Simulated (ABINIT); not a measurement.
The system is ZrS.

```
Zr S
1.0
     0.00000    2.62500    2.62500
     2.62500    0.00000    2.62500
     2.62500    2.62500    0.00000
Zr S
1 1
Direct
  0.00000 0.00000 0.00000
  0.50000 0.50000 0.50000
```

Base run:

```yaml
Program: ABINIT 10.8.3 (patched build)
Functional: HCTH407
Potentials_or_basis: JTH PAW PBE v2.0
Cutoff: 544 eV
k_mesh: 9 × 9 × 9
Occupations: fermi-dirac, width 0.05 eV
Spin: no spin polarisation
```

Its results: band gap on the k mesh none (metal or under the smearing width); pressure -2.5 GPa.

Q: The run is repeated on the same cell with these changes: functional from HCTH407 to PW91. What comes out?

A: Band gap on the k mesh none (metal or under the smearing width); pressure -1.7 GPa.

Caveats: the PAW data sets were made with another functional, which shifts forces and pressure a little.

Wall time of the runs with 2 atoms in the input: HCTH407 band structure, 37 s on one thread of AMD EPYC 9R14 (Zen 4); PW91 band structure, 53 s on one thread of Arm Neoverse V2. Each time covers all that its run computed. The hosts were shared, so the times are rough.
